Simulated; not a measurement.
How much do the gradients of Cd5B3ClO9 depend on the method?

Cell: a structure deposited in the COD, ions relaxed with PBE at fixed cell.

Space group Cm (No. 8); a = 8.1720, b = 16.0610, c = 3.4741 Å, β = 99.29°.

| site | Wyckoff | site symmetry | x | y | z |
| --- | --- | --- | --- | --- | --- |
| Cd1 | 4b | 1 | 0.1377 | 0.8719 | 0.4336 |
| Cd3 | 4b | 1 | 0.5128 | 0.1758 | 0.0877 |
| Cd5 | 2a | m | 0.7128 | 0.0000 | 0.6899 |
| B6 | 2a | m | 0.3789 | 0.0000 | 0.0262 |
| B7 | 4b | 1 | 0.3295 | 0.6984 | 0.6630 |
| Cl | 2a | m | 0.9508 | 0.0000 | 0.2884 |
| O10 | 4b | 1 | 0.3002 | 0.9238 | 0.9805 |
| O12 | 2a | m | 0.5498 | 0.0000 | 0.1257 |
| O13 | 4b | 1 | 0.6914 | 0.1467 | 0.6534 |
| O15 | 4b | 1 | 0.4837 | 0.3197 | 0.8747 |
| O17 | 4b | 1 | 0.3172 | 0.7707 | 0.4448 |

One atom of each set is listed; the run and its k-mesh use a cell of 18 atoms with edges of 9.01, 9.01, 3.47 Å.

First run. All values are calculated (DFT, PBE, plane waves and PAW, scalar-relativistic, 420 eV cutoff, Γ-centred 4×4×7 k-points, Fermi–Dirac smearing 0.02 eV), not measured.

```tsv
site	V_zz (10²¹ V/m²)	η
Cd1	4.09	0.38
Cd3	3.43	0.95
Cd5	-4.36	0.09
B6	2.63	0.09
B7	2.62	0.05
Cl	4.68	0.60
O10	-4.92	0.77
O12	-8.31	0.28
O13	-4.40	0.99
O15	-7.32	0.39
O17	-5.36	0.85
```

Second run. The same atoms and settings, except that the functional is r2SCAN and the cutoff is 500 eV.

Task: Given the first result, estimate the second.

Result: 

```json
{"site": "Cd1", "V_zz": "4.41", "η": "0.35", "change of V_zz": "+0.32"}
{"site": "Cd3", "V_zz": "-3.83", "η": "0.97", "change of V_zz": "–"}
{"site": "Cd5", "V_zz": "-4.69", "η": "0.03", "change of V_zz": "-0.33"}
{"site": "B6", "V_zz": "2.76", "η": "0.09", "change of V_zz": "+0.13"}
{"site": "B7", "V_zz": "2.74", "η": "0.05", "change of V_zz": "+0.12"}
{"site": "Cl", "V_zz": "4.36", "η": "0.61", "change of V_zz": "-0.32"}
{"site": "O10", "V_zz": "-5.14", "η": "0.74", "change of V_zz": "-0.22"}
{"site": "O12", "V_zz": "-8.20", "η": "0.29", "change of V_zz": "+0.11"}
{"site": "O13", "V_zz": "-4.66", "η": "0.97", "change of V_zz": "-0.26"}
{"site": "O15", "V_zz": "-7.35", "η": "0.42", "change of V_zz": "-0.03"}
{"site": "O17", "V_zz": "-5.34", "η": "0.88", "change of V_zz": "+0.02"}
```

The largest change of V_zz along a kept axis is on Cd5, from -4.36 to -4.69. In per cent, |V_zz| changes by +8 on Cd, +5 on B, -7 on Cl, -1 to +6 on O (all sites that start above 0.5, bar those whose gradient vanishes or changes sign or whose main axis turns by over 40°). On Cd3 the largest principal value lies along another axis in the second run, so the two V_zz can't be compared directly.

Without spin–orbit coupling (the program notes it for Cd) the gradients can shift by some per cent, and by up to a factor of two, as the program warns.
For the first run: At this cell the PBE pressure is 5 GPa, so with PBE the cell would grow if it were relaxed.

Time and hardware: of two timed runs behind this (inputs of 18 atoms), the shorter took 3.7 min of wall time and the longer 8 min, on one thread of Intel Xeon Platinum 8375C (Ice Lake). Launch command: `dft run input.yaml --threads 1 --pin off --max-ram 3072MiB --backend cpu --events-out ev --progress --plain --runs-dir out`. The hosts were shared, so the times are rough. The program was a development build.
